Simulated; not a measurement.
An input:

```yaml
crystal:
  lattice:
    - [3.2319982225, 0.0, 0.0]
    - [-1.6159991112, 2.7989925656, 0.0]
    - [0.0, 0.0, 5.147]
  atoms:
    - { symbol: Zr, position: [0.3333333333, 0.6666666667, 0.25], spin: 1.0 }
    - { symbol: Zr, position: [0.6666666667, 0.3333333333, 0.75], spin: 1.0 }
hamiltonian:
  xc: lda
  pseudopotentials:
    kind: paw
    paw:
      Zr: "pseudopotentials/Zr.paw"
basis:
  ecutwfc: 420
  fft_grid_basis: typed
kpoints:
  mp_grid: { grid: [11, 11, 6], shift: [0, 0, 0] }
magnetization:
  spin_polarized: true
scf:
  occupations: { method: fermi_dirac, width: 0.05 }
relax:
  max_steps: 60
  f_tol: 0.01
  cell: {}
```

Terminal output

```
Warning: the record states the generating functional pbe (its physics header spells it `PBE`), which answers neither for hamiltonian.xc's functional nor for the lda family's — results may be inconsistent (PPs are generated against a specific XC)
Engine: dft, aarch64-unknown-linux-gnu
Pseudopotentials: kind: paw
Pseudopotential: Zr, paw, valence charge 12, recommended cutoff 420 eV (normal) 
Functional definition: SPW92
  exchange = slater_x
  correlation = pw_c
Crystal: 2 atoms, lattice volume = 46.562 Å³
Basis set: ecut = 420 eV, 929 PW (Γ)
Bands: 17, of which v1, the nominal top of the filled ones, is band 12 counted from 1 (11 counted from 0)
Symmetry: 24 space group operations
Space group: P63/mmc (ITA 194), of the structure as read, at distance tolerance 3.6e-5 Å
Magnetic group: BNS 194.263 (UNI 1493), of the structure as read, at distance tolerance 3.6e-5 Å
k-points: 64 of 726
Non-local potential: Zr, projectors of the file, l = 0: 3, l = 1: 2, l = 2: 2, l = 3: 2
PAW form: soft (Blöchl's): semilocal exchange-correlation on the pseudo side does not see the compensation charge
PAW frozen core: Zr, regenerated for the run's functional, and the local potential with it (the file was generated under x = pbe(κ = 0.804, μ = 0.2195149727645171), c = pbe(β = 0.06672455060314922))
PAW one-centre angular grid: Zr, 590 points (default); XC on 64 Gauss nodes
Initial density: superposition of atomic densities (chi_scale 0.1, normalization cell)
Starting moments: Σ|m| = 2 μB on 2 of 2 sites
Initial wavefunctions: pseudopotential atomic-orbital guess
Functional: x = slater, c = lda
iter 1 solved again at ethr=1.98e-3 eV; its pass at ethr=3.10e-3 eV (dr2=4.76e-1 eV) is discarded
SCF iter   1: F=—  HF=-8154.590501 eV  |F-HF|=—  |Δ(HF+E_count)|=         —  Δρ=2.87e-2 (↑2.87e-2 ↓1.44e-2)  dr2=4.74e-1  dr2_m=1.37e-1  M=0.810 μB ∫|m|=0.810 μB  β_m=0.30  ethr=1.98e-3  ⟨swp⟩=1.0  Hψ=12361  notcnv=0
Mixer restart at iter 1: flushing history
spin=Collinear: Kerker preconditioning applied to the charge; magnetization (m = ρ↑ − ρ↓) channel mixes plain (no charge-response kernel on spin).
SCF iter   2: F=—  HF=-8154.647251 eV  |F-HF|=—  |Δ(HF+E_count)|=   5.67e-2  Δρ=2.24e-2 (↑2.24e-2 ↓1.22e-2)  dr2=2.78e-1  dr2_m=8.92e-2  M=0.635 μB ∫|m|=0.635 μB  β_m=0.61  ethr=1.98e-3  ⟨swp⟩=2.0  Hψ=2696  notcnv=0
SCF iter   3: F=—  HF=-8154.874203 eV  |F-HF|=—  |Δ(HF+E_count)|=         —  Δρ=2.88e-3 (↑2.88e-3 ↓2.87e-3)  dr2=2.11e-3  dr2_m=2.81e-3  M=0.050 μB ∫|m|=0.050 μB  β_m=0.65  ethr=1.16e-3  ⟨swp⟩=2.5  Hψ=4051  notcnv=0
Mixer restart at iter 3: flushing history
...
SCF iter   4: F=—  HF=-8154.936013 eV  |F-HF|=—  |Δ(HF+E_count)|=  6.73e-11  Δρ=8.10e-8 (↑8.10e-8 ↓8.10e-8)  dr2=3.13e-12  dr2_m=1.82e-15  M=-0.000 μB ∫|m|=0.000 μB  β_m=0.72  ethr=1.00e-12  ⟨swp⟩=2.1  Hψ=2890  notcnv=0
SCF iter   5: F=-8154.936013 eV  HF=-8154.936013 eV  |F-HF|=1.82e-12  |Δ(HF+E_count)|=  1.00e-11  Δρ=1.71e-8 (↑1.71e-8 ↓1.70e-8)  dr2=1.97e-13  dr2_m=1.78e-16  M=-0.000 μB ∫|m|=0.000 μB  ethr=1.00e-12  ⟨swp⟩=3.2  Hψ=7948  notcnv=0
the starting moments were not kept: the SCF closed with an absolute magnetisation of 1.6e-8 μB, where they sum to 2 μB in size (2 sites). That is at most 0.1 of that sum. Measured as dr2_m measures the in/out step, that magnetisation stands 2.4e-17 eV from none, at or under the dr2_threshold of 2.0e-11 eV: it is no larger than a step whose dr2_m would equal this threshold.
SCF 6 converged in 5 iterations: F = -8154.936013 eV  dr2 = 1.97e-13
relax step   6: F+E_penalty+E_count = -8154.93601345 eV  Δ(F+E_penalty+E_count) = +2.517e-4 eV  max|allowed force component| = 6.476e-17 eV/Å  Δτ_max = 0.0000 Å  P = +0.005 GPa  Ω = 43.555 Å³  stress off target by 4.29e-2 GPa  SCF on the basis re-selected at this cell (its energy is not comparable with the rows above)  (5 SCF iters)
basis re-selected at this cell: Δ(F+E_penalty+E_count) = +2.517e-4 eV, ΔP = -0.006 GPa vs the last step (what re-selecting the basis moved, of the pressure what is left beyond the Pulay correction that the steps carried, after the strain that the cell walked since its last selection, with what the two solves' SCF thresholds leave and, on support functions, any second-order correction that the steps lacked; it is no measure of the basis error at this ecutwfc). This SCF's stress stands 4.29e-2 GPa from its target on what of the cell is left free (relax.cell.stress_tol is 5.00e-2 GPa) and its largest allowed force component is 6.48e-17 eV/Å (relax.f_tol is 1.00e-2 eV/Å): within both
SCF converged after 5 iterations
Magnetization: -0.0000 μB (12.0000 up, 12.0000 down)
Absolute magnetization: 0.0000 μB (∫|ρ↑−ρ↓|, with the PAW one-centre terms)
Spin contamination: 0.0000 ħ² per cell (⟨S²⟩ above its minimum at these occupations)
Per-site moments (μB) at R_I (Å): [(-4.901948616840618e-9, 1.2869437067935627), (-4.901948364036445e-9, 1.2869437067935627)]
Free energy (F): -8154.936013 eV
Harris-Foulkes:  -8154.936013 eV  (|F-HF|=1.82e-12)
Internal energy: -8154.919981 eV  (E = F + TS)
E sigma→0 (E₀):  -8154.927997 eV
Entropy (-TS):   -0.016032 eV (-8.016 meV/atom)
Fermi energy:    14.847366 eV
--- Per-component energies (eV) ---
  E_band       = -170.460216
  E_kinetic    = 669.615576
  E_local      = -1200.752811  (includes V_loc(G=0)·N_el)
  E_nonlocal   = 170.266148
  E_hartree    = 370.306950
  E_xc         = -321.627340
  E_vxc        = -382.117941  (∫ρ·V_xc dr)
  E_paw        = -5699.000356  (= ΣΔE_a)
  E_vpaw       = -168.085128  (= ΣTr[D̂ρ^β])
  E_aug_tail   = 0.000047  (compensation charges beyond the density's cutoff)
  E_ewald      = -2144.468997
  E_core_change = 0.740802  (= ΣΔE_core)
  E_smearing   = -0.016032  (= −TS)
  E_closure    = 0.000000  (closes the sum)
  Σ components = -8154.936013   (vs F -8154.936013, Δ=0.00e0)
--- Forces (eV/Å), atoms counted from 1 ---
  atom   1  Zr     0.00000000    -0.00000000     0.00000000
  atom   2  Zr    -0.00000000     0.00000000    -0.00000000
  max |Σ_I F_I| component: 2.78e-17 eV/Å
--- Stress (GPa, compression-positive) ---
       -0.013460      -0.000000      -0.000000
       -0.000000      -0.013460      -0.000000
       -0.000000      -0.000000       0.042907
  P = ⅓ Tr σ = 0.0053 GPa (0.053 kbar)
--- Relaxed structure (5 steps of the walk, 4 accepted, 1 SCFs on fresh bases) ---
  F+E_penalty+E_count = -8154.93601345 eV   max|allowed force component| = 6.476e-17 eV/Å   (the final SCF, on the basis selected at the relaxed cell)
  cell:  # Å, volume = 43.5548 Å³
    - [3.149425330488346, -2.8129945718877953e-11, 2.306966705065523e-34]
    - [-1.5747126652198116, 2.727482343539174, -2.6519021817085983e-34]
    - [3.444257859304376e-34, -1.8369375249623336e-34, 5.070406355246074]
  atoms:
    - { symbol: Zr, position: [0.3333333333333333, 0.6666666666666665, 0.24999999999999997] }
    - { symbol: Zr, position: [0.6666666666666666, 0.3333333333333333, 0.7499999999999999] }
```

A run of the calculation behind this (2 atoms in its input) took 9.8 s of wall time on 4 threads (processor not recorded). The program was a development build.
